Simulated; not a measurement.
## Co4N: which magnetic state is lowest?

The calculation used DFT r2SCAN, scalar-relativistic, plane waves, PAW.

```xyz
5
Lattice="3.7095 0.0000 0.0000 0.0000 3.7095 0.0000 0.0000 0.0000 3.7095" Properties=species:S:1:pos:R:3 pbc="T T T"
Co    1.8548    0.0000    0.0000
Co    0.0000    1.8548    0.0000
Co    0.0000    0.0000    1.8548
Co    1.8548    1.8548    1.8548
N     0.0000    0.0000    0.0000
```

```
plane-wave cutoff                               : 500 eV
Γ-centred k-mesh                                : 10×10×10
occupation rule                                 : Gaussian smearing, 0.1 eV
list of starting moments (μB, in atom order)    : 3 3 3 3 0
check for lower electronic states after the SCF : off
```

All runs keep this geometry, which isn't relaxed for the lowest state (largest force there 0.000 eV/Å, pressure -1.0 GPa) and needn't be a stable compound; relaxing each order would shift the differences by some 38 meV/atom, going by the pressures and a bulk modulus of about 150 GPa. Signs run over the atoms with starting moments. r2SCAN tends to overstate moments in metals. Site moments are spin moments in atom-centred spheres that scale with the neighbour distance. The states are those that the runs reached from these starts; a lower one can exist.

Question: Starts tried: no spin; ferromagnetic; antiferromagnetic in the cell, signs ++--. Which state comes out lowest, and what are the moments?

Answer: The lowest state is ferromagnetic, reached from the start “ferromagnetic”, with site moments (μB) Co +1.55 (×3), Co +2.13, N +0.11.

```json
{"start": "no spin", "ends": "non-magnetic", "energy above lowest (meV/atom)": "441", "site moments (μB)": "none over 0.05", "gap on mesh (eV)": "metal", "P (GPa)": "-13.5"}
{"start": "ferromagnetic", "ends": "ferromagnetic", "energy above lowest (meV/atom)": "0.00", "site moments (μB)": "Co +1.55 (×3), Co +2.13, N +0.11", "gap on mesh (eV)": "metal", "P (GPa)": "-1.0"}
{"start": "antiferromagnetic in the cell, signs ++--", "ends": "ferrimagnetic", "energy above lowest (meV/atom)": "150", "site moments (μB)": "Co +1.13 (×2), Co -1.68, Co -1.74", "gap on mesh (eV)": "metal", "P (GPa)": "1.6"}
```

Cost: 3 runs of about 2.7 core-minutes in all, on Intel Xeon 6985P-C (Granite Rapids) (shared hosts).